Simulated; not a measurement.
Runs of the program on Al2Pt. It takes space group Fm-3m (No. 225, cubic). The conventional cell has a = 5.910 Å, b = 5.910 Å, c = 5.910 Å, α = 90.00°, β = 90.00°, γ = 90.00°. Around Pt (site symmetry m-3m) lie 8 Al at 2.56 Å. Al (site symmetry -43m) has 4 Pt at 2.56 Å as nearest neighbours.

```csv
level,pressure (GPa)
PBE,(a)
LDA,-3.9
PBEsol,-0.9
r2SCAN,-0.3
```

Alike in all rows: task band structure; potentials or basis all-electron LAPW, scalar-relativistic; no spin polarisation; cell as given; k mesh 8 × 8 × 8; cutoff (eV) 236; smearing fermi-dirac 0.05 eV; basis error allowed 0.002 eV/atom.

Q: Estimate the missing entries.

A: (a) 2.5.

Time and hardware: 4 timed runs behind this (inputs of 3 atoms) took 11 to 13 s of wall time each, on 2 threads of Arm Neoverse V2. The hosts were shared, and the program was a development build.
